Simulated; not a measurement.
# Nb (Im-3m): a series of runs

The runs below take Nb through relaxation of cell and atoms, with PBEsol.

All numbers are computed with an electronic-structure code; they aren't measurements. Logs are shortened: lines on timing, memory, paths and dates and some standing lists are left out, and cuts for length are marked.

## Step 1: The structure

Symmetry: Im-3m, No. 229, cubic system. The conventional cell has a = 3.328 Å, b = 3.328 Å, c = 3.328 Å, α = 90.00°, β = 90.00°, γ = 90.00°. Around Nb (site symmetry m-3m) lie 8 Nb at 2.88 Å.

## Step 2: Relaxation of cell and atoms, PBEsol, target pressure 20 GPa, at which the enthalpy is minimised

input.yaml

```yaml
crystal:
  lattice:
    - [-1.66395, 1.66395, 1.66395]
    - [1.66395, -1.66395, 1.66395]
    - [1.66395, 1.66395, -1.66395]
  atoms:
    - { symbol: Nb, position: [0.0, 0.0, 0.0] }
hamiltonian:
  xc: pbesol
  pseudopotentials: { kind: paw }
kpoints:
  mp_grid: { grid: [11, 11, 11] }
scf:
  occupations: { method: fermi_dirac, width: 0.05 }
output:
  forces: true
  stress: true
  eigenvalues: true
relax:
  f_tol: 0.01
  max_steps: 40
  cell: { stress_tol: 0.05, p_target: 20.0 }
```

Potentials or basis: built-in PAW.

Command:

```sh
dft run input.yaml --threads 2 --pin off --max-ram 5632MiB --backend cpu --events-out ev --progress --plain --runs-dir out
```

The program printed:

```text
Warning: RAYON_NUM_THREADS=2 ignored (pool sized by the plan → 2); use --threads N
Engine: dft, aarch64-unknown-linux-gnu
Pseudopotentials: kind: paw
Pseudopotential: Nb, paw, valence charge 13, recommended cutoff 420 eV (normal), Nb.paw
Functional definition: PBEsol
  exchange = pbesol_x
  correlation = pbesol_c
Crystal: 1 atoms, lattice volume = 18.428 Å³
Basis set: ecut = 420 eV, 369 PW (Γ), exchange–correlation on 40×40×40 points (8 copies of the dense FFT grid, shifted against one another)
Bands: 11, of which v1, the nominal top of the filled ones, is band 7 counted from 1 (6 counted from 0)
Symmetry: 48 space group operations
Space group: Im-3m (ITA 229), of the structure as read, at distance tolerance 2.6e-5 Å
k-points: 56 of 1331
Non-local potential: Nb, projectors of the file, l = 0: 3, l = 1: 2, l = 2: 2, l = 3: 1
PAW form: soft (Blöchl's): semilocal exchange-correlation on the pseudo side does not see the compensation charge
PAW frozen core: Nb, regenerated for the run's functional, and the local potential with it (the file was generated under x = pbe(κ = 0.804, μ = 0.2195149727645171), c = pbe(β = 0.06672455060314922))
PAW one-centre angular grid: Nb, 590 points (default); XC on 64 Gauss nodes
Initial density: superposition of atomic densities (neutral atoms: chi_scale 0, normalization atom), corrected by the library's trained network
Initial wavefunctions: pseudopotential atomic-orbital guess
Functional: x = pbesol(κ = 0.804, μ = 0.12345679012345678), c = pbesol(β = 0.046)
SCF iter   1: F=—  HF=-4495.430292 eV  |F-HF|=—  |Δ(HF+E_count)|=         —  Δρ=5.92e-3  dr2=6.11e-3  ethr=1.77e-3  ⟨swp⟩=5.0  Hψ=3577  notcnv=0
preconditioner: auto → none  [metal: Δε(μ)=0.021 eV  Ē_g=7.468 eV  σ=0.050 eV  W_gap=0.10  n_scr=0 (ndim 8)  ℏωp=19.3 eV  f_vac=0.000  D(μ)=1.71/eV (n_scr^D=18)]
SCF iter   2: F=—  HF=-4495.428191 eV  |F-HF|=—  |Δ(HF+E_count)|=   2.10e-3  Δρ=1.90e-3  dr2=2.36e-4  ethr=4.70e-5  ⟨swp⟩=2.7  Hψ=1507  notcnv=0  defer=4
SCF iter   3: F=—  HF=-4495.428144 eV  |F-HF|=—  |Δ(HF+E_count)|=   4.70e-5  Δρ=7.09e-4  dr2=3.19e-5  ethr=1.82e-6  ⟨swp⟩=1.0  Hψ=609  notcnv=0  defer=4
SCF iter   4: F=—  HF=-4495.428138 eV  |F-HF|=—  |Δ(HF+E_count)|=   5.93e-6  Δρ=2.91e-5  dr2=5.72e-8  ethr=2.45e-7  ⟨swp⟩=1.8  Hψ=858  notcnv=0  defer=4
iter 5 did not close the SCF: its close was put off for the readings that it lacked (scf_convergence_deferred on its scf_iter line)
SCF iter   5: F=-4495.428138 eV  HF=-4495.428138 eV  |F-HF|=7.68e-10  |Δ(HF+E_count)|=   6.61e-8  Δρ=2.74e-6  dr2=1.18e-9  ethr=4.40e-10  ⟨swp⟩=2.0  Hψ=780  notcnv=0  defer=4
SCF iter   6: F=-4495.428138 eV  HF=-4495.428138 eV  |F-HF|=9.09e-13  |Δ(HF+E_count)|=  3.75e-10  Δρ=1.66e-7  dr2=1.06e-12  ethr=9.10e-12  ⟨swp⟩=1.6  Hψ=1845  notcnv=0
SCF 1 converged in 6 iterations: F = -4495.428138 eV  dr2 = 1.06e-12
relax step   1: F+E_penalty+E_count = -4495.42813819 eV  Δ(F+E_penalty+E_count) = +0.000e0 eV  max|allowed force component| = 0.000e0 eV/Å  Δτ_max = 0.0000 Å  P = -7.791 GPa  Ω = 18.428 Å³  (6 SCF iters, dr2 threshold 1.00e-7 eV, accepted)
Crystal: 1 atoms, lattice volume = 15.862 Å³
Basis set: ecut = 420 eV, 321 PW (Γ), exchange–correlation on 40×40×40 points (8 copies of the dense FFT grid, shifted against one another)
Initial density: handed on by an earlier stage of this run
Initial wavefunctions: those handed on with the density
[... 26 lines left out ...]
SCF iter   1: F=—  HF=-4495.354505 eV  |F-HF|=—  |Δ(HF+E_count)|=         —  Δρ=1.86e-4  dr2=6.20e-7  ethr=8.05e-9  ⟨swp⟩=3.2  Hψ=5489  notcnv=0
SCF iter   2: F=—  HF=-4495.354506 eV  |F-HF|=—  |Δ(HF+E_count)|=   1.69e-7  Δρ=9.03e-5  dr2=1.31e-7  ethr=4.77e-9  ⟨swp⟩=1.1  Hψ=640  notcnv=0
SCF iter   3: F=—  HF=-4495.354506 eV  |F-HF|=—  |Δ(HF+E_count)|=   1.33e-7  Δρ=7.48e-6  dr2=2.67e-9  ethr=1.01e-9  ⟨swp⟩=2.0  Hψ=973  notcnv=0
SCF iter   4: F=—  HF=-4495.354506 eV  |F-HF|=—  |Δ(HF+E_count)|=  6.84e-10  Δρ=1.69e-6  dr2=1.13e-10  ethr=2.05e-11  ⟨swp⟩=2.1  Hψ=923  notcnv=0
SCF iter   5: F=-4495.354506 eV  HF=-4495.354506 eV  |F-HF|=1.82e-12  |Δ(HF+E_count)|=  4.37e-11  Δρ=2.53e-7  dr2=2.84e-12  ethr=1.00e-12  ⟨swp⟩=5.0  Hψ=2080  notcnv=0
SCF 5 converged in 5 iterations: F = -4495.354506 eV  dr2 = 2.84e-12
relax step   5: F+E_penalty+E_count = -4495.35450575 eV  Δ(F+E_penalty+E_count) = +2.965e-4 eV  max|allowed force component| = 0.000e0 eV/Å  Δτ_max = 0.0000 Å  P = +19.993 GPa  Ω = 15.974 Å³  stress off target by 6.54e-3 GPa  SCF on the basis re-selected at this cell (its energy is not comparable with the rows above)  (5 SCF iters)
basis re-selected at this cell: Δ(F+E_penalty+E_count) = +2.965e-4 eV, ΔP = -0.006 GPa vs the last step (what re-selecting the basis moved, of the pressure what is left beyond the Pulay correction that the steps carried, after the strain that the cell walked since its last selection, with what the two solves' SCF thresholds leave and, on support functions, any second-order correction that the steps lacked; it is no measure of the basis error at this ecutwfc). This SCF's stress stands 6.54e-3 GPa from its target on what of the cell is left free (relax.cell.stress_tol is 5.00e-2 GPa) and its largest allowed force component is 0.00e0 eV/Å (relax.f_tol is 1.00e-2 eV/Å): within both
SCF converged after 5 iterations
Free energy (F): -4495.354506 eV
Harris-Foulkes:  -4495.354506 eV  (|F-HF|=1.82e-12)
Internal energy: -4495.338842 eV  (E = F + TS)
E sigma→0 (E₀):  -4495.346674 eV
Entropy (-TS):   -0.015664 eV (-15.664 meV/atom)
Fermi energy:    20.244207 eV
--- Per-component energies (eV) ---
  E_band       = -34.186847
  E_kinetic    = 400.408156
  E_local      = -624.141273  (includes V_loc(G=0)·N_el)
  E_nonlocal   = 122.520164
  E_hartree    = 195.834714
  E_xc         = -176.320878
  E_vxc        = -214.954203  (∫ρ·V_xc dr)
  E_paw        = -3018.297760  (= ΣΔE_a)
  E_vpaw       = -109.689148  (= ΣTr[D̂ρ^β])
  E_aug_tail   = 0.000007  (compensation charges beyond the density's cutoff)
  E_ewald      = -1395.530681
  E_core_change = 0.188709  (= ΣΔE_core)
  E_smearing   = -0.015664  (= −TS)
  E_closure    = 0.000000  (closes the sum)
  Σ components = -4495.354506   (vs F -4495.354506, Δ=0.00e0)
--- Forces (eV/Å), atoms counted from 1 ---
  atom   1  Nb     0.00000000    -0.00000000     0.00000000
  max |Σ_I F_I| component: 2.77e-32 eV/Å
--- Stress (GPa, compression-positive) ---
       19.993459      -0.000000       0.000000
        0.000000      19.993459      -0.000000
        0.000000      -0.000000      19.993459
  P = ⅓ Tr σ = 19.9935 GPa (199.935 kbar)
--- Band table (eV; the first three rows and the last of 56) ---
  k-point 0: bands = ["-33.8772", "-8.8921", "-8.8921", "-8.8921", "14.1493", "20.5592", "20.5592", "20.5592", "23.8841", "23.8841", "34.6560"]
  k-point 1: bands = ["-33.8466", "-9.0640", "-8.9429", "-8.8940", "14.5369", "20.3124", "20.4901", "20.9418", "23.5191", "23.8817", "34.9867"]
  k-point 2: bands = ["-33.7634", "-9.5099", "-9.0772", "-8.8995", "15.5032", "19.7183", "20.2019", "22.0497", "23.1639", "23.9295", "35.5065"]
  k-point 55: bands = ["-33.2159", "-10.2243", "-10.1915", "-10.1915", "15.8517", "15.9356", "26.0213", "26.0213", "26.5585", "29.9421", "31.3253"]
--- Relaxed structure (4 steps of the walk, 4 accepted, 1 SCFs on fresh bases) ---
  F+E_penalty+E_count = -4495.35450575 eV   max|allowed force component| = 0.000e0 eV/Å   (the final SCF, on the basis selected at the relaxed cell)
  cell:  # Å, volume = 15.9738 Å³
    - [-1.5865327436749719, 1.5865327436749719, 1.5865327436749717]
    - [1.5865327436749719, -1.5865327436749719, 1.5865327436749717]
    - [1.5865327436749719, 1.5865327436749719, -1.5865327436749717]
  atoms:
    - { symbol: Nb, position: [0.0, 0.0, 0.0] }
```

Wall time 3.5 s (2 threads of Arm Neoverse N1, shared host); peak memory 0.27 GiB.

Results:

- Free energy: -4495.3545 eV
- Relaxed volume: 15.97 Å³/atom
- Relaxed cell: a = 2.748 Å, b = 2.748 Å, c = 2.748 Å, α = 109.47°, β = 109.47°, γ = 109.47°
- Space group after relaxing (to 0.05 Å): Im-3m (No. 229)
- Energy change on relaxing (the enthalpy is what falls): +73.6 meV/atom
- Ionic steps: 5
- Pressure after relaxing: 20.0 GPa
- Band gap on the k mesh: none (metal or under the smearing width)

Step by step:
```tsv
step	energy change (eV)	largest force (eV/Å)	volume (Å³)
1	0.0000	0.0000	18.43
2	0.0878	0.0000	15.86
3	0.0716	0.0000	15.99
4	0.0733	0.0000	15.97
5	0.0736	0.0000	15.97
```

Final structure:
```
CELL_PARAMETERS angstrom
-1.58653 1.58653 1.58653
1.58653 -1.58653 1.58653
1.58653 1.58653 -1.58653
ATOMIC_POSITIONS crystal
Nb 0.00000 0.00000 0.00000
```

Caveat: the plane-wave basis is chosen anew once the cell has moved, so the energies of steps on either side of that aren't comparable; the PAW data sets come from PBE, with cores solved anew for the run's functional, which leaves a small shift of forces and pressure.

## Step 3: Relaxation of cell and atoms, PBEsol, target pressure 30 GPa, at which the enthalpy is minimised

Edit input.yaml of step 2 so:

```diff
@@ -18,2 +18,6 @@
   eigenvalues: true
+  write_density: true
+  write_potential: true
+  elf: true
+  volumetric_format: npy
 relax:
@@ -21,2 +25,2 @@
   max_steps: 40
-  cell: { stress_tol: 0.05, p_target: 20.0 }
+  cell: { stress_tol: 0.05, p_target: 30.0 }
```

Potentials or basis: built-in PAW.

Command:

```sh
dft run input.yaml --threads 2 --pin off --max-ram 5632MiB --backend cpu --events-out ev --progress --plain --runs-dir out
```

It took 3.8 s on 2 threads of Arm Neoverse N1, shared host; peak memory 0.27 GiB.

The run converged. Its results:

* Free energy: -4495.2565 eV
* Relaxed volume: 15.34 Å³/atom
* Relaxed cell: a = 2.711 Å, b = 2.711 Å, c = 2.711 Å, α = 109.47°, β = 109.47°, γ = 109.47°
* Space group after relaxing (to 0.05 Å): Im-3m (No. 229)
* Energy change on relaxing (the enthalpy is what falls): +171.7 meV/atom
* Ionic steps: 5
* Pressure after relaxing: 30.0 GPa
* Band gap on the k mesh: none (metal or under the smearing width)

Step by step:
```tsv
step	energy change (eV)	largest force (eV/Å)	volume (Å³)
1	0.0000	0.0000	18.43
2	0.0878	0.0000	15.86
3	0.1866	0.0000	15.26
4	0.1713	0.0000	15.34
5	0.1717	0.0000	15.34
```

Final structure:
```
Nb
1.0
    -1.56533    1.56533    1.56533
     1.56533   -1.56533    1.56533
     1.56533    1.56533   -1.56533
Nb
1
Direct
  0.00000 0.00000 0.00000
```

Levels at points of the mesh, in eV from the Fermi level:
| k point | band 2 | band 3 | band 4 | band 5 | band 6 | band 7 | band 8 | band 9 | band 10 | band 11 |
| --- | --- | --- | --- | --- | --- | --- | --- | --- | --- | --- |
| (0.00, 0.00, 0.00) | -29.01 | -29.01 | -29.01 | -6.15 | 0.26 | 0.26 | 0.26 | 3.73 | 3.73 | 14.47 |

Caveat: the volume moved by over 15 %; the plane-wave basis is chosen anew once the cell has moved, so the energies of steps on either side of that aren't comparable; the PAW data sets come from PBE, with cores solved anew for the run's functional, which leaves a small shift of forces and pressure.
